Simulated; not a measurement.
## Does relaxation matter for the field gradients of SrWO4?

Start: a COD entry (perhaps calculated rather than measured) (listed for 0.2 GPa), taken as it stands.

Space group I4_1/a:1 (No. 88); a = 5.3910, c = 11.8930 Å.

| site | Wyckoff | site symmetry | x | y | z |
| --- | --- | --- | --- | --- | --- |
| Sr | 4a | -4.. | 0.0000 | 0.5000 | 0.2500 |
| W | 4b | -4.. | 0.5000 | 0.0000 | 0.2500 |
| O | 16f | 1 | 0.7497 | 0.8425 | 0.1671 |

One atom of each set is listed; the run and its k-mesh use a cell of 12 atoms with edges of 7.06, 7.06, 7.06 Å.

The numbers come from a DFT calculation (PBE, plane waves and PAW, scalar-relativistic, 420 eV cutoff, Γ-centred 5×5×5 k-points, Fermi–Dirac smearing 0.02 eV).

The largest force at the start is 3.1 eV/Å. Relaxing the ions at fixed cell moves them by 0.100 Å at most (atom 12, O) and 0.082 Å rms.

```tsv
site	moved (Å)	first shell before	first shell after	V_zz before (10²¹ V/m²)	η before
Sr	0.000	8 O at 2.49–2.55 Å	8 O at 2.56–2.58 Å	-1.91	0.00
W	0.000	4 O at 1.87 Å	4 O at 1.79 Å	19.89	0.00
O	0.100	1 W at 1.87 Å	1 W at 1.79 Å	3.16	0.39
```

Q: How do the gradients change?

A: 

```tsv
site	V_zz after	η after	change of V_zz
Sr	-3.04	0.00	-1.13
W	11.83	0.00	-8.06
O	2.06	0.46	-1.10
```

The largest change of V_zz is on W, from 19.89 to 11.83. In per cent, |V_zz| changes by +59 on Sr, -40 on W, -35 on O (all sites that start above 0.5). Forces this large mark an entry whose positions are poorly determined or wrongly transcribed.

Without spin–orbit coupling the gradients at and beside W can be off by some per cent, at some sites by more. The database entry as given showed forces above 3 eV/Å or a pressure above 30 GPa, though relaxing it moves no atom far.

Of two timed runs behind this (inputs of 12 atoms), the shorter needed 20 s of wall time and the longer 51 s, on one thread of Arm Neoverse V2. Launch command: `dft run input.yaml --threads 1 --pin off --max-ram 2560MiB --backend cpu --events-out ev --progress --plain --runs-dir out`. The hosts were shared with other jobs. The program was a development build.
